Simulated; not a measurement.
A calculation with the unnamed code. Plane-wave DFT: an element X is put into a periodic supercell of the crystal below and the atoms relax. X is one of the candidates, and is told by the neutral defect's formation energy over the elements (uncorrected), its moments where the run had spin, and its relaxed neighbours, eight at most.

```
cell
1.0
     0.0000    3.3100    3.3100
     3.3100    0.0000    3.3100
     3.3100    3.3100    0.0000
Cd Te
1 1
Direct
  0.0000 0.0000 0.0000
  0.2500 0.2500 0.2500
```

- host atoms in supercell: 32
- functional: PBE
- wave cutoff: 420 eV
- k mesh: 2, 2, 2
- k shift: 0.5, 0.5, 0.5 mesh steps
- gaussian smearing: 0.02 eV
- start displacement: 0 angstrom
- electrons started on: no chosen atoms
- candidate elements: Li, N, Mn, Br, Hf, Pb
- found formation energy: 0.798 eV
- found largest move from host sites: 0.244 angstrom

```json
{"supercell vector": "A", "supercell times a (host cell vectors)": "1", "supercell times b (host cell vectors)": "1", "supercell times c (host cell vectors)": "1"}
{"supercell vector": "B", "supercell times a (host cell vectors)": "1", "supercell times b (host cell vectors)": "-3", "supercell times c (host cell vectors)": "1"}
{"supercell vector": "C", "supercell times a (host cell vectors)": "1", "supercell times b (host cell vectors)": "1", "supercell times c (host cell vectors)": "-3"}
```

```
change element  change kind  change place a (host cell vectors)  change place b (host cell vectors)  change place c (host cell vectors)
             X        on Cd                                   0                                   0                                   0
```

| found neighbour element | found neighbour distance (angstrom) |
| --- | --- |
| Te | 3.11 |
| Te | 3.11 |
| Te | 3.11 |
| Te | 3.11 |

Which element is X?

Pb.

Caveats: the atoms kept the symmetry of the start, so a distorted state could lie lower; the supercell is small.

Cost: 4 timed runs behind this (inputs of 2 to 32 atoms) needed 2.1 to 87 s of wall time each, on 8 threads of Arm Neoverse V1. For example: PBE cell relaxation (2 atoms), 2.2 s; PBE single point (32 atoms), 25 s; PBE relaxation (32 atoms), 87 s. Launch command: `dft run input.yaml --threads 8 --pin off --max-ram 16384MiB --backend cpu --events-out ev --progress --plain --runs-dir out`. This isn't a like-for-like benchmark. The machines were shared, so the times are rough. The program was a development build.
